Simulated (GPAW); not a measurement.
WSeS:

```
W Se S
1.0
     3.24811    0.00000    0.00000
    -1.62406    2.81295    0.00000
     0.00000    0.00000   13.45876
W Se S
2 2 2
Direct
  0.66667 0.33333 0.74315
  0.33333 0.66667 0.25685
  0.66667 0.33333 0.13072
  0.33333 0.66667 0.86928
  0.33333 0.66667 0.62976
  0.66667 0.33333 0.37024
```

The cell comes from a database or a generator and needn't be the stable form of this composition.

Base run:

* Program: GPAW 26.7.0
* Functional: r2SCAN
* Potentials or basis: GPAW PAW data sets (gpaw-data 1.2.1)
* Cutoff: 600 eV
* Basis: pw
* k mesh: 6 × 6 × 2
* Occupations: fermi-dirac, width 0.05 eV
* Spin: no spin polarisation

Its results: band gap on the k mesh 1.24 eV, indirect (least direct gap 1.75 eV).

Question: The run is repeated on the same cell with these changes: functional from r2SCAN to TB-mBJ; potentials or basis from GPAW PAW data sets (gpaw-data 1.2.1) to GPAW PAW data sets for LDA (gpaw-data 1.2.1). What comes out?

Answer: Band gap on the k mesh 1.35 eV, indirect (least direct gap 1.74 eV).

Caveats: spin-orbit coupling is left out, which moves the levels of the heavy elements; a model potential gives levels but no total energy (some runs).

Wall times with 6 atoms in the input: TB-mBJ single point, 3.6 min; r2SCAN band structure, 8.1 min. They ran on one thread of Arm Neoverse V2. The times give a sense of scale, and aren't a controlled comparison. The hosts were shared with other jobs.
